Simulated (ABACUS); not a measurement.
Crystal: Ir.

```
Ir
1.0
     0.00000    1.91560    1.91560
     1.91560    0.00000    1.91560
     1.91560    1.91560    0.00000
Ir
1
Direct
  0.00000 0.00000 0.00000
```

Base run:

```yaml
Program: ABACUS 3.10.1
Functional: RPBE
Potentials_or_basis: SPMS ONCV 1.0 PBE
Cutoff: 925 eV
Density_cutoff: 3701 eV
Basis: plane waves
k_mesh: 10 × 10 × 10
Occupations: fermi-dirac, width 0.05 eV
Spin: no spin polarisation
```

Its results: band gap on the k mesh none (metal or under the smearing width); pressure 15.5 GPa.

The run is repeated on the same cell with these changes: functional from RPBE to BLYP. What comes out?

Band gap on the k mesh none (metal or under the smearing width); pressure 28.2 GPa.

Caveats: the potentials were made for another functional, which shifts forces and pressure; so large a pressure means that the cell lies far from this level's equilibrium, or that cutoff or potentials fall short (some runs); the pressure on the cell as given is tens of GPa (some runs).

Not every run made on this cell is shown here.

Wall time of the runs: RPBE band structure, 3.2 s on 4 MPI ranks of Intel Xeon Platinum 8559C (Emerald Rapids); BLYP band structure, 3.2 s on 4 MPI ranks of Intel Xeon 6975P-C (Granite Rapids). Each time covers all that its run computed. The hosts were shared with other jobs.
